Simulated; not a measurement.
**Stationary points along a deformation path in BaLiF3**

Level of theory: DFT PBEsol, scalar-relativistic, plane waves, PAW. The runs took a 420 eV cutoff, a Γ-centred 6×6×6 mesh and Gaussian smearing (0.05 eV). No spin polarisation. Energies are free energies at this smearing, counted from the undisturbed cell; pressure is positive in compression.

The undisturbed cell (as given, not relaxed at this level; it stands at -1.7 GPa, and it needn't be the usual structure):

```xyz
5
Lattice="3.9886 0.0000 0.0000 0.0000 3.9886 0.0000 0.0000 0.0000 3.9886" Properties=species:S:1:pos:R:3 pbc="T T T"
Ba    0.0000    0.0000    0.0000
Li    1.9943    1.9943    1.9943
F     0.0000    1.9943    1.9943
F     1.9943    1.9943    0.0000
F     1.9943    0.0000    1.9943
```

At fixed volume and fractional coordinates, lengths along (0.000, 0.000, 1.000) are scaled against those across it; ρ is that ratio over its starting value. V = 12.691 Å³/atom. Δσ is the stress along the axis less the mean stress across it (compression positive).

| ρ | ΔE (meV/atom) | Δσ (GPa) | space group |
| --- | --- | --- | --- |
| 0.707 | 304.2 | 39.43 | P4/mmm |
| 0.780 | 143.2 | 23.69 | P4/mmm |
| 0.850 | 58.6 | 14.05 | P4/mmm |
| 0.920 | 15.2 | 6.92 | P4/mmm |
| 1.000 | 0.0 | 0.00 | Pm-3m |
| 1.200 | 78.2 | -17.00 | P4/mmm |
| 1.300 | 169.3 | -26.35 | P4/mmm |
| 1.414 | 311.2 | -37.93 | P4/mmm |

Question: How does the stress give the slope of the energy, and where is the energy stationary?

Answer: Along the path d ln(length) is 2/3 d ln ρ on the axis and −1/3 d ln ρ across it, so dE/d ln ρ = −(2/3) V Δσ: the energy falls with ρ where Δσ is positive. Δσ vanishes or changes sign at ρ = 1.000 (Pm-3m), a minimum at 0.0 meV/atom. Pairs of stationary points between two samples would go unseen, and could change a minimum read from distant neighbours into a maximum. At ρ = 1.000 the cell is cubic, where symmetry alone makes the stress isotropic and the slope zero.

Question: Integrate that slope from ρ = 1 to 0.780 by the trapezoid rule.

Answer: With V/N in Å³ and 1 eV/Å³ = 160.2 GPa the slopes at ρ = 1.000, 0.920, 0.850, 0.780 are 0, -366, -742, -1251 meV/atom per unit of ln ρ. The steps add 15.2 + 43.8 + 85.6 = 144.7 meV/atom, against 143.2 from the energies; the trapezoid rule misses the curvature of the slope within each step.

Symmetry holds off the tilts and polar distortions that many cubic perovskites undergo.

Timing: 8 of the runs behind this (PBEsol single point; inputs of 5 atoms) took 2.1 to 4.2 s of wall time each (median 3.7 s), on one thread (processor not recorded). The program was a development build.
